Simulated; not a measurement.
Crystal: EuZn2As2.

```xyz
5
Lattice="4.2070 0.0000 0.0000 -2.1035 3.6434 0.0000 0.0000 0.0000 7.0876" Properties=species:S:1:pos:R:3 pbc="T T T"
Eu    0.0000    0.0000    0.0000
As    0.0000    2.4289    1.8920
As    2.1035    1.2145    5.1956
Zn    0.0000    2.4289    4.4829
Zn    2.1035    1.2145    2.6047
```

The cell is a database's computed one.

- Program: an electronic-structure code
- Task: relaxation of cell and atoms
- Functional: RPBE
- Potentials or basis: built-in PAW
- Cutoff: 420 eV (not typed: the program's choice for these potentials)
- k mesh: 5 × 5 × 3
- Occupations: fermi-dirac, width 0.05 eV
- Spin: collinear spin, ferromagnetic start
- Starting moments: [7.0, 0.0, 0.0, 0.0, 0.0] μB

At the start: volume 21.73 Å³/atom.

Question: Where does the relaxation end?

Answer: It ends after 6 steps and the volume is 23.04 Å³/atom (+6.0 %); space group P-3m1 (No. 164, to 0.05 Å); moment 6.92 μB per cell.

The path:
| step | energy change (eV) | largest force (eV/Å) | volume (Å³) |
| --- | --- | --- | --- |
| 1 | 0.0000 | 0.2171 | 108.64 |
| 2 | -0.0737 | 0.1333 | 114.88 |
| 3 | -0.0773 | 0.0435 | 115.02 |
| 4 | -0.0777 | 0.0170 | 115.19 |
| 5 | -0.0778 | 0.0040 | 115.18 |
| 6 | -0.0809 | 0.0034 | 115.18 |

Final structure:
```
Eu As Zn
1.0
     4.31997    0.00000    0.00000
    -2.15998    3.74120    0.00000
     0.00000    0.00000    7.12666
Eu As Zn
1 2 2
Direct
  0.00000 0.00000 0.00000
  0.33333 0.66667 0.26473
  0.66667 0.33333 0.73527
  0.33333 0.66667 0.63399
  0.66667 0.33333 0.36601
```

Caveat: the plane-wave basis is chosen anew once the cell has moved, so the energies of steps on either side of that aren't comparable; a cell with one magnetic atom can't hold antiferromagnetic order, which such compounds often take; without U or exact exchange the f levels are misplaced, which can close gaps and shift moments and volumes; the PAW data sets come from PBE, with cores solved anew for the run's functional, which leaves a small shift of forces and pressure.

Time and hardware: the RPBE cell relaxation behind this (5 atoms in its input) needed 30 s of wall time on 2 threads of Arm Neoverse V2, with a peak memory of 0.51 GiB. The command was `dft run input.yaml --threads 2 --pin off --max-ram 5632MiB --backend cpu --events-out ev --progress --plain --runs-dir out`. The host was shared, and the program was a development build.
